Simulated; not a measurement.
## VS₂ (P-3m1): the held moment from field and pressure

Geometry: a structure from the Materials Project; nothing is relaxed.

Functional, mesh and filling: PBE, 9×9×5 k mesh, Fermi–Dirac smearing of 0.05 eV. PAW means the program on its default frozen-core files. Site moments are integrated in spheres about the atoms.

The input and its command:

```yaml
crystal:
  lattice:
    - [3.2696652275, 0.0, 0.0]
    - [-1.6348326138, 2.8316131489, 0.0]
    - [0.0, 0.0, 5.93307177]
  atoms:
    - { symbol: V, position: [0.0, 0.0, 0.0], spin: -2.0 }
    - { symbol: S, position: [0.6666666667, 0.3333333333, 0.76062333] }
    - { symbol: S, position: [0.3333333333, 0.6666666667, 0.23937667] }
magnetization:
  spin_polarized: true
kpoints:
  mp_grid: { grid: [9, 9, 5] }
scf:
  occupations: { method: fermi_dirac, width: 0.05 }
  lower_state_search: "off"
hamiltonian:
  xc: pbe
  pseudopotentials: { kind: paw }
output:
  forces: true
  stress: true
  eigenvalues: true
  populations: true
  dos: { projected: true, de: 0.1, e_range: [-8, 5] }
  write_density: true
  write_potential: true
  elf: true
  volumetric_format: npy
```

Command: `dft run input.yaml --threads 2 --pin off --max-ram 6144MiB --backend cpu --events-out ev --progress --plain --runs-dir out`

The free run ends with 0.70 μB per cell. Further runs hold the cell's moment M by two Fermi levels; B is half their difference over μB, positive where the field raises M. Some of them:

| M (μB/cell) | B (T) | ΔF over the free run (meV/cell) | pressure (GPa) |
| --- | --- | --- | --- |
| 0.14 | -334 | 17.4 | -1.6 |
| 0.28 | -618 | 13.5 | -1.5 |
| 0.91 | 1779 | 9.8 | -0.2 |

Another run of the series gave B (T) = -320, ΔF over the free run (meV/cell) = 0.7, pressure (GPa) = -0.9. Which moment was held?
A. 0.42
B. 0.81
C. 0.56
D. 0.63

D. M (μB/cell) = 0.63.

Another run of the series gave B (T) = -530, ΔF over the free run (meV/cell) = 2.5, pressure (GPa) = -1.0. Which moment was held?
A. 0.63
B. 0.42
C. 0.56
D. 0.81

C. M (μB/cell) = 0.56.

The whole series:

```
M (μB/cell)  B (T)  ΔF over the free run (meV/cell)  pressure (GPa)
       0.14   -334                             17.4            -1.6
       0.28   -618                             13.5            -1.5
       0.42   -738                              7.8            -1.3
       0.56   -530                              2.5            -1.0
       0.63   -320                              0.7            -0.9
       0.81    811                              2.3            -0.5
       0.91   1779                              9.8            -0.2
```

The runs typed with the search for lower states off end where their start leads. The magnetic state is the one that this cell and start allow. It needn't be the compound's measured order, which may need a larger cell or be absent.

Timing: 8 timed runs behind this (inputs of 3 atoms) took 3.4 to 6.3 s of wall time each (median 3.5 s), on 2 threads of Arm Neoverse V2. The hosts were shared, so the times are rough. The program was a development build.
